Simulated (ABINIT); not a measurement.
Crystal: TlI.

```
CELL_PARAMETERS angstrom
4.19800 0.00000 0.00000
0.00000 4.19800 0.00000
0.00000 0.00000 4.19800
ATOMIC_POSITIONS crystal
Tl 0.00000 0.00000 0.00000
I 0.50000 0.50000 0.50000
```

Program: ABINIT 10.8.3 (patched build). Alike in all runs: no spin polarisation; cell as given; k mesh 6 × 6 × 6. Hardware: 1 thread of Arm Neoverse V1, on a shared host.

Task: Order these runs on this cell by their wall time, lowest first.
A. task density of states; level PBE+D3; potentials or basis PseudoDojo NC SR PBE v0.4.1 standard; cutoff (eV) 952; smearing cold-b (ABINIT) 0.05 eV; k mesh for the DOS 8 × 8 × 8
B. task band structure; level HCTH407; potentials or basis PseudoDojo NC SR PBE v0.4.1 standard; cutoff (eV) 952; smearing fixed; inner loops (nnsclo) 2; other keys nband = 22; nnsclo = 2
C. task single point; level PBE; potentials or basis JTH PAW PBE v2.0; cutoff (eV) 463; smearing fermi-dirac 0.05 eV; fine-grid cutoff 925.187 eV

Result: C (16 s), A (81 s), B (260 s).

Caveats: spin-orbit coupling is left out, which as a rule narrows the gap of such compounds by several tenths of an eV.
